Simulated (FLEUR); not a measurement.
The system is LaP.

```
La P
1.0
     0.00000    3.01250    3.01250
     3.01250    0.00000    3.01250
     3.01250    3.01250    0.00000
La P
1 1
Direct
  0.00000 0.00000 0.00000
  0.50000 0.50000 0.50000
```

```yaml
Program: FLEUR MaX-R8.1 (later development tree)
Task: single point
Functional: PBE
Potentials_or_basis: all-electron
Basis: FLAPW
Kmax: 4.47 1/bohr
k_mesh: 8 × 8 × 8
Occupations: fermi-dirac, width 0.05 eV
Spin: no spin polarisation
Gmax: 13.9 1/bohr
Muffin-tin_radii: La 2.66, P 2.19 bohr
lmax: La 11, P 9
Local_orbitals_a_species: La 5, P 4
Max_iterations: 60
Mixing_factor: 0.05
Mixer: Anderson
Mixer_history: 15
Density_convergence: 1e-05 me/bohr^3
```

On this cell: largest force zero by symmetry; band gap on the k mesh none (metal or under the smearing width).

The same run follows on a disturbed copy (atoms moved at random, drawn with an rms of 0.05 Å):

```
La P
1.0
     0.00000    3.01250    3.01250
     3.01250    0.00000    3.01250
     3.01250    3.01250    0.00000
La P
1 1
Direct
  0.01133 0.99369 0.99740
  0.48701 0.49990 0.50433
```

Task: What does the disturbed cell give?

Result: The energy (extrapolated to zero smearing) moves by +3.9 meV/atom; largest force 0.204 eV/Å; band gap on the k mesh 0.05 eV, indirect (least direct gap 0.24 eV).

Forces in eV/Å, atoms in the order of the input:
```
La   0.093 -0.125 -0.131
P   -0.093  0.125  0.131
```

Caveats: spin-orbit coupling is left out, which moves the levels of the heavy elements (some runs).

A k mesh can miss the band edges.

Time and hardware: of two timed runs behind this (PBE single point; inputs of 2 atoms), the shorter took 71 s of wall time and the longer 30 min, on one thread of Arm Neoverse V2. Launch command: `inpgen -f crystal.txt -profile fastHighL; fleur_MPI`. The hosts were shared, so the times are rough.
